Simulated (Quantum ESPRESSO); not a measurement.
MnPt3:

```
Pt Mn
1.0
     3.90000    0.00000    0.00000
     0.00000    3.90000    0.00000
     0.00000    0.00000    3.90000
Pt Mn
3 1
Direct
  0.50000 0.50000 0.00000
  0.50000 0.00000 0.50000
  0.00000 0.50000 0.50000
  0.00000 0.00000 0.00000
```

- Program: Quantum ESPRESSO 7.5
- Task: relaxation of cell and atoms
- Functional: PBEsol
- Dispersion: D4
- Potentials or basis: GBRV 1.5 PBEsol
- Cutoff: 612 eV
- Density cutoff: 4898 eV
- k mesh: 3 × 3 × 3
- Occupations: fermi-dirac, width 0.05 eV
- Spin: collinear spin, ferromagnetic start
- Starting moments: [0.0, 0.0, 0.0, 4.0] μB

At the start: pressure -10.1 GPa; volume 14.83 Å³/atom.

Task: Where does the relaxation end?

Result: Over 4 steps the energy falls by 17.6 meV/atom and the volume is 14.23 Å³/atom (-4.0 %); space group Pm-3m (No. 221, to 0.05 Å); moment 4.39 μB per cell.

Step by step:
```
step  energy change (eV)  largest force (eV/Å)  pressure (GPa)  volume (Å³)
   1              0.0000                0.0000          -10.09        59.32
   2             -0.0308                0.0000           -7.84        58.73
   3             -0.0691                0.0000            0.61        56.80
   4             -0.0704                0.0000           -0.03        56.94
```

Final structure:
```cif
data_structure
_symmetry_space_group_name_H-M 'P 1'
_symmetry_Int_Tables_number 1
_cell_length_a 3.8471
_cell_length_b 3.8471
_cell_length_c 3.8471
_cell_angle_alpha 90.000
_cell_angle_beta 90.000
_cell_angle_gamma 90.000
_cell_volume 56.94
loop_
_atom_site_label
_atom_site_type_symbol
_atom_site_fract_x
_atom_site_fract_y
_atom_site_fract_z
_atom_site_occupancy
Pt1 Pt 0.50000 0.50000 0.00000 1
Pt2 Pt 0.50000 0.00000 0.50000 1
Pt3 Pt 0.00000 0.50000 0.50000 1
Mn1 Mn 0.00000 0.00000 0.00000 1
```

Caveat: the k mesh is coarse (spacing up to 0.54 Å⁻¹), so the values aren't converged; pairwise dispersion overbinds metals, which lowers pressure and volume.

Timing: the PBEsol+D4 cell relaxation behind this (4 atoms in its input) needed 64 s of wall time on 2 MPI ranks of Arm Neoverse V2. The host was shared with other jobs, which can slow a run.
